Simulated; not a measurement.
# Varying the input for YSi$_{2}$Rh$_{2}$

All trials start from this input:

```yaml
crystal:
  lattice:
    - [-2.0155, 2.0155, 4.96]
    - [2.0155, -2.0155, 4.96]
    - [2.0155, 2.0155, -4.96]
  atoms:
    - { symbol: "Y", position: [0.0, 0.0, 0.0] }
    - { symbol: Si, position: [0.375, 0.375, 0.0] }
    - { symbol: Si, position: [0.625, 0.625, 0.0] }
    - { symbol: Rh, position: [0.75, 0.25, 0.5] }
    - { symbol: Rh, position: [0.25, 0.75, 0.5] }
basis:
  ecutwfc: 420
kpoints:
  mp_grid: { grid: [6, 6, 6] }
hamiltonian:
  xc: pbe
scf:
  occupations: { method: gaussian, width: 0.1 }
output:
  forces: true
  stress: true
  eigenvalues: true
```

Command:

```bash
dft run input.yaml --threads 1 --pin off --max-ram 1331MiB --backend cpu --events-out ev --progress --plain --runs-dir out
```

The run converges in 6 SCF iterations on 30 irreducible k-points: pressure 4.75 GPa, largest force 0.679 eV/Å, no gap.

Settings here are deliberately varied, not converged. Each trial's input is given as a difference from the reference's; energies are extrapolated to zero smearing where there is one, and pressure is positive in compression. Charged cells sit in a uniform background, and their pressures hang on that convention.

Question: Trial 1 (volume scaled):

```diff
 crystal:
   lattice:
-    - [-2.0155, 2.0155, 4.96]
-    - [2.0155, -2.0155, 4.96]
-    - [2.0155, 2.0155, -4.96]
+    - [-1.9799409968, 1.9799409968, 4.8724918601]
+    - [1.9799409968, -1.9799409968, 4.8724918601]
+    - [1.9799409968, 1.9799409968, -4.8724918601]
 basis:
-  ecutwfc: 420
+  ecutwfc: 310
 hamiltonian:
-  xc: pbe
+  xc: pw92
 scf:
+  self_checks: high
```

How does this run end?

Answer: The run converges in 6 SCF iterations on 30 irreducible k-points: pressure 5.85 GPa, largest force 0.800 eV/Å, no gap. It warns that the cutoff lies under the recommended one, 420 eV for these potentials.

Question: Trial 2:

```diff
 kpoints:
-  mp_grid: { grid: [6, 6, 6] }
+  mp_grid: { grid: [1, 1, 1] }
 hamiltonian:
+  dispersion: d3bjatm
```

What does the program give?

Answer: The run converges in 14 SCF iterations on 1 irreducible k-point: pressure 13.79 GPa, largest force 1.078 eV/Å, no gap.

Question: Trial 3:

```diff
 kpoints:
-  mp_grid: { grid: [6, 6, 6] }
+  mp_grid: { grid: [4, 1, 1], shift: [0, 0, 0.5] }
 scf:
-  occupations: { method: gaussian, width: 0.1 }
+  occupations: { method: gaussian }
+  max_iter: 30
+  convergence: { dr2_threshold: "1e-8 eV" }
 output:
-  stress: true
+  stress: false
```

What does the program give?

Answer: The run converges in 9 SCF iterations on 3 irreducible k-points: energy 296 meV per atom below the reference, largest force 0.478 eV/Å, no gap. It warns that the mesh lowers the symmetry.

Question: Trial 4:

```diff
 basis:
-  ecutwfc: 420
+  ecutwfc: "10 Ha"
 kpoints:
-  mp_grid: { grid: [6, 6, 6] }
+  mp_grid: { kspacing: 0.6 }
 hamiltonian:
-  xc: pbe
+  xc: revpbe
 scf:
+  convergence: { dr2_threshold: "1e-13 eV" }
```

What happens?

Answer: The run converges in 12 SCF iterations on 13 irreducible k-points: pressure 7.60 GPa, largest force 0.764 eV/Å, no gap. It warns that the cutoff lies under the recommended one, 420 eV for these potentials. Forces of revPBE on these PAW sets can be off by 10 %.

Question: Trial 5:

```diff
 kpoints:
-  mp_grid: { grid: [6, 6, 6] }
+  mp_grid: { grid: [4, 4, 4] }
 scf:
+  mixing: { ndim: 2, preconditioner: local_kerker }
+  max_iter: 100
```

How does this run end?

Answer: The run converges in 9 SCF iterations on 13 irreducible k-points: energy 19.9 meV per atom above the reference, pressure 4.95 GPa, largest force 0.666 eV/Å, no gap.

Question: Trial 6:

```diff
 crystal:
   atoms:
-    - { symbol: "Y", position: [0.0, 0.0, 0.0] }
+    - { symbol: "Y", position: [0.0, 0.0, 0.0], spin: -2.0 }
-    - { symbol: Rh, position: [0.75, 0.25, 0.5] }
-    - { symbol: Rh, position: [0.25, 0.75, 0.5] }
+    - { symbol: Rh, position: [0.75, 0.25, 0.5], spin: 2.0 }
+    - { symbol: Rh, position: [0.25, 0.75, 0.5], spin: 2.0 }
 basis:
-  ecutwfc: 420
+  ecutwfc: "30 Ry"
 kpoints:
-  mp_grid: { grid: [6, 6, 6] }
+  mp_grid: { grid: [6, 1, 5] }
 scf:
-  occupations: { method: gaussian, width: 0.1 }
+  occupations: { method: methfessel_paxton, width: 0.031 }
+  lower_state_search: "off"
 output:
+  populations: true
+magnetization:
+  spin_polarized: true
```

What does the program give?

Answer: The run converges in 14 SCF iterations on 16 irreducible k-points: energy 13.8 meV per atom above the reference, pressure 5.16 GPa, largest force 0.386 eV/Å, no gap, cell moment 0.00 μB. It warns that the cutoff lies under the recommended one, 420 eV for these potentials; that the count of filled bands differs between k-points; that the starting moments were lost; that the state wasn't tested for a lower one; that the mesh lowers the symmetry.

Question: Trial 7 (volume scaled):

```diff
 crystal:
   lattice:
-    - [-2.0155, 2.0155, 4.96]
-    - [2.0155, -2.0155, 4.96]
-    - [2.0155, 2.0155, -4.96]
+    - [-1.9889503029, 1.9889503029, 4.894663112]
+    - [1.9889503029, -1.9889503029, 4.894663112]
+    - [1.9889503029, 1.9889503029, -4.894663112]
 basis:
+  ecutrho_ratio: 10
 kpoints:
-  mp_grid: { grid: [6, 6, 6] }
+  mp_grid: { grid: [1, 1, 1] }
+  band_path: { path: [[0, 0, 0], [0.5, 0, 0], [0.5, 0.5, 0.5]], npoints: 8 }
 hamiltonian:
-  xc: pbe
+  xc: pbesol
 scf:
-  occupations: { method: gaussian, width: 0.1 }
+  occupations: { method: fermi_dirac, width: "1000 K" }
```

How does this run end?

Answer: The run converges in 12 SCF iterations on 1 irreducible k-point: pressure 21.29 GPa, largest force 0.781 eV/Å, no gap.

Question: Trial 8:

```diff
 crystal:
   atoms:
-    - { symbol: "Y", position: [0.0, 0.0, 0.0] }
+    - { symbol: "Y", position: [0.0, 0.0, 0.0], spin: -0.5 }
-    - { symbol: Rh, position: [0.75, 0.25, 0.5] }
-    - { symbol: Rh, position: [0.25, 0.75, 0.5] }
+    - { symbol: Rh, position: [0.75, 0.25, 0.5], spin: 0.5 }
+    - { symbol: Rh, position: [0.25, 0.75, 0.5], spin: -0.5 }
+total_charge: 2
 basis:
-  ecutwfc: 420
+  ecutwfc: "15 Ry"
 kpoints:
-  mp_grid: { grid: [6, 6, 6] }
+  mp_grid: { grid: [2, 6, 1], shift: [0.5, 0.5, 0] }
 scf:
-  occupations: { method: gaussian, width: 0.1 }
+  occupations: { method: methfessel_paxton, width: 0.4 }
+  lower_state_search: "off"
 output:
+  populations: true
+magnetization:
+  spin_polarized: true
```

What does the program give?

Answer: The run converges in 16 SCF iterations on 6 irreducible k-points: pressure 29.10 GPa (with the neutralising background of the charged cell) (unreliable at so low a cutoff), largest force 0.536 eV/Å (unreliable too), no gap, cell moment 0.00 μB. It warns that the cutoff lies under the recommended one, 420 eV for these potentials; that the starting moments were lost; that the state wasn't tested for a lower one; that the mesh lowers the symmetry.

Cost: 9 timed runs behind this (inputs of 5 atoms) needed 2.5 to 14 s of wall time each (median 6.2 s), on one thread (processor not recorded). For example: PBE+D3(BJ)+ATM single point, 2.6 s; revPBE single point, 3.4 s; PBEsol single point, 6.2 s; PBE single point (5 runs), 2.5 to 14 s each. This isn't a like-for-like benchmark. The program was a development build.
